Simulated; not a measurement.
## Does BaZrO3 in Pm-3m form from BaO and ZrO2?

Plane-wave DFT with scalar-relativistic PAW potentials, cutoff 420 eV, Γ-centred meshes chosen by cell and gap, Gaussian smearing with energies taken to zero width. Every cell was relaxed (cell and atoms) in a run of its own, within the symmetry of its start. Functional: PBE.

The ternary relaxed to Pm-3m, 5 atoms in the computed cell, a = 4.227 Å; sites (symmetry × multiplicity) Ba m-3m × 1, Zr m-3m × 1, O 4/mm.m × 3.

Total energies hold large constants for each element; a whole number of eV per atom of each element is taken off below, which cancels in a balanced reaction.

| compound | lowest structure computed | structures tried | V (Å³/atom) | gap on mesh (eV) | E (eV per formula unit, common shift removed) |
| --- | --- | --- | --- | --- | --- |
| BaZrO3 | Pm-3m | 1 | 15.10 | 3.18 | -15.6944 |
| BaO | Fm-3m | 3 | 21.65 | 2.10 | -4.5463 |
| ZrO2 | P2_1/c | 12 | 12.02 | 3.65 | -10.0339 |

Task: Balance the reaction and work out its energy at 0 K.

Result: The balance is BaO + ZrO2 → BaZrO3. ΔE = -1.114 eV per formula unit, -223 meV/atom, and the volume changes by -4.8 %. The ternary lies below these binaries, so it can form from them; whether it is stable also hangs on other ternaries and on other oxidation states, which this balance leaves out. Against the elements it is bound by 3.28 eV/atom, 15 times the size of this reaction energy: most of the binding is already in the binaries, and stability is decided by the small rest. A lower form of a binary that wasn't tried would raise the value, and a lower form of the ternary would lower it.

Spin-orbit coupling is left out, which matters for the bands of heavy elements.

Cost: 6 timed runs behind this needed 2.9 to 81 s of wall time each (median 11 s), on 1 to 8 threads of various Arm Neoverse and Intel Xeon processors (where recorded). Launch command of the longest: `dft run input.yaml --threads 8 --pin off --max-ram 20480MiB --backend cpu --events-out ev --progress --plain --runs-dir out`. Some hosts were shared, so the times are rough. The program was a development build.
